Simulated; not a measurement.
## Band structure of ZrGa2

```yaml
crystal:
  lattice:
    - [1.99700, -6.44700, 0.00000]
    - [1.99700, 6.44700, 0.00000]
    - [0.00000, 0.00000, 4.12300]
  atoms:
    - { symbol: Zr, position: [0.64900, 0.35100, 0.00000] }
    - { symbol: Zr, position: [0.35100, 0.64900, 0.00000] }
    - { symbol: Ga, position: [0.00000, 0.00000, 0.00000] }
    - { symbol: Ga, position: [0.82400, 0.17600, 0.50000] }
    - { symbol: Ga, position: [0.17600, 0.82400, 0.50000] }
    - { symbol: Ga, position: [0.50000, 0.50000, 0.50000] }
```

Atom numbers follow the list: Zr1, Zr2, Ga3, Ga4, Ga5, Ga6.

Conventional cell: a = 3.994 Å, b = 12.894 Å, c = 4.123 Å, α = 90.00°, β = 90.00°, γ = 90.00°. Zr (atom 1) has 10 Ga at 2.77 to 3.06 Å as nearest neighbours. Ga (atom 3) is surrounded by 4 Zr at 2.77 Å and 8 Ga at 2.87 to 3.07 Å. Ga (atom 4) is surrounded by 6 Ga at 2.76 to 3.07 Å and 6 Zr at 2.89 to 3.06 Å. Ga (atom 6) has 4 Zr at 2.82 Å and 8 Ga at 2.87 to 3.02 Å as nearest neighbours.

The cell is COD entry 1522709, as deposited and not checked against the literature; nothing was relaxed.

These are results of DFT, PBE, all-electron LAPW, scalar-relativistic, not measurements.

Numerical set-up: a Γ-centred 9×9×8 k mesh, Fermi–Dirac smearing of 0.03 eV, basis error target 1 meV/atom, no spin polarisation.

Points in fractions of the reciprocal vectors of this cell: Γ (0, 0, 0), Y (-0.5, 0.5, 0), C0 (-0.274, 0.726, 0), Σ0 (0.274, 0.274, 0), Z (0, 0, 0.5), A0 (0.274, 0.274, 0.5), E0 (-0.274, 0.726, 0.5), T (-0.5, 0.5, 0.5). The path joins them by straight lines in the order Γ–Y–C0–Σ0–Γ–Z–A0–E0–T; legs that retrace an earlier one aren't tabulated. Energies are in eV from the Fermi level.

Metal or insulator at this level of theory?

No gap opens: metallic or semimetallic.

Tabulate bands 66 to 73, counted from the lowest band of the run, along the path.


```csv
k (1/Å),point,band 66,band 67,band 68,band 69,band 70,band 71,band 72,band 73
0.00,Γ,-1.76,-1.55,-0.69,-0.54,-0.47,1.24,1.26,1.52
0.12,,-1.74,-1.61,-0.70,-0.64,-0.45,0.88,1.24,1.64
0.24,,-1.73,-1.66,-1.11,-0.73,-0.42,0.92,1.21,1.92
0.37,,-1.83,-1.80,-1.53,-0.74,-0.41,1.18,1.41,1.96
0.49,Y,-2.09,-1.87,-1.46,-0.75,-0.41,1.17,1.98,2.00
0.67,,-2.06,-1.71,-1.43,-0.86,-0.57,0.85,1.65,1.77
0.84,,-2.02,-1.98,-1.41,-1.11,-0.20,0.34,1.25,1.49
1.02,,-2.24,-1.96,-1.48,-1.34,-0.01,0.66,1.25,1.56
1.20,C0,-2.00,-1.96,-1.44,-1.40,-0.31,1.34,1.76,1.76
1.33,,-2.20,-1.91,-1.47,-1.40,-0.30,1.29,1.62,1.95
1.45,,-2.66,-1.86,-1.55,-1.40,-0.25,1.33,1.48,1.99
1.58,,-2.20,-1.91,-1.47,-1.40,-0.30,1.29,1.62,1.95
1.71,Σ0,-2.00,-1.96,-1.44,-1.40,-0.31,1.34,1.76,1.76
1.92,,-1.84,-1.60,-1.25,-1.17,-0.85,0.61,1.78,2.03
2.14,,-1.66,-1.52,-1.43,-0.91,-0.57,0.84,1.12,1.42
2.36,,-1.88,-1.87,-0.99,-0.64,0.34,0.35,1.06,1.83
2.57,Γ,-1.76,-1.55,-0.69,-0.54,-0.47,1.24,1.26,1.52
2.76,,-1.75,-1.46,-0.88,-0.67,-0.09,0.72,1.10,1.35
2.95,,-1.93,-1.22,-1.16,-0.71,0.50,0.59,0.65,0.82
3.14,,-2.28,-1.56,-0.91,-0.17,0.11,0.47,1.16,1.29
3.33,Z,-2.42,-1.71,-0.72,-0.13,0.22,0.47,1.35,1.52
3.55,,-2.34,-2.02,-1.60,-1.38,-0.01,1.27,1.34,1.74
3.76,,-2.92,-2.56,-2.35,-1.76,-0.63,0.73,1.72,1.87
3.98,,-3.65,-2.24,-1.97,-1.40,-0.98,-0.11,1.41,1.97
4.19,A0,-3.05,-2.31,-1.78,-1.25,-0.97,-0.81,1.05,2.17
4.32,,-3.32,-2.09,-1.67,-1.43,-1.04,-0.76,1.24,2.14
4.45,,-3.47,-1.81,-1.73,-1.37,-1.35,-0.70,1.39,2.13
4.58,,-3.32,-2.09,-1.67,-1.43,-1.04,-0.76,1.24,2.14
4.70,E0,-3.05,-2.31,-1.78,-1.25,-0.97,-0.81,1.05,2.17
4.88,,-3.10,-1.96,-1.59,-1.37,-1.22,-0.39,0.75,2.14
5.06,,-2.51,-2.06,-1.47,-0.72,-0.61,0.20,0.38,1.91
5.24,,-2.36,-2.33,-1.21,-0.81,-0.08,0.84,1.17,1.78
5.42,T,-2.35,-2.12,-1.70,-1.02,0.15,1.15,1.78,1.94
```

Timing: the run behind this (6 atoms in its input) took 7.1 min of wall time on 2 threads (processor not recorded). The program was a development build.
